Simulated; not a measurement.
Sb₂Os under strain

Level of theory: DFT LDA, scalar-relativistic, plane waves, PAW. Settings: 420 eV cutoff, 6×6×12 k-mesh, Gaussian smearing of 0.02 eV, no spin polarisation.

The relaxed crystal:

```
CELL_PARAMETERS angstrom
5.91801 0.00000 0.00000
0.00000 6.64894 0.00000
0.00000 0.00000 3.18762
ATOMIC_POSITIONS crystal
Sb 0.18113 0.35777 0.00000
Sb 0.81887 0.64223 0.00000
Sb 0.68113 0.14223 0.50000
Sb 0.31887 0.85777 0.50000
Os 0.00000 0.00000 0.00000
Os 0.50000 0.50000 0.50000
```

Deformation: biaxial strain in the a-b plane, with the length and tilt of c and the atoms relaxed, all within the symmetry that the strain leaves. Energies are extrapolated to zero smearing. Stress is positive in compression, on the Cartesian axes of the cell above. Gaps are Kohn–Sham gaps over the whole zone.

Spin-orbit coupling is left out, which matters for the bands and energies of heavy elements.

```tsv
strain (%)	ΔE (meV/atom)	a (Å)	b (Å)	c (Å)	σxx (GPa)	σyy (GPa)	σzz (GPa)	gap (eV)
-6.0	203.4	5.563	6.250	3.389	21.83	30.86	-0.01	metal
-4.0	88.1	5.681	6.383	3.293	14.92	20.34	0.00	0.16
-2.0	21.2	5.800	6.516	3.232	7.18	9.50	0.01	0.25
+0.0	0.0	5.918	6.649	3.188	0.00	0.01	0.00	0.31
+2.0	19.0	6.036	6.782	3.154	-6.17	-7.84	0.01	0.33
+4.0	71.7	6.155	6.915	3.127	-11.28	-14.00	0.00	0.34
+6.0	151.4	6.273	7.048	3.104	-15.30	-18.55	-0.01	0.32
```

Run times: 13 of the runs behind this (inputs of 6 atoms) took 46 s to 3.4 min of wall time each (median 2 min), on one thread of Arm Neoverse V1 or Intel Xeon Platinum 8488C (Sapphire Rapids). Among them: LDA single point, 46 s; LDA cell relaxation (6 runs), 2.2 to 3.4 min each. Each time covers all that its run computed. The hosts were shared with other jobs. The program was a development build.
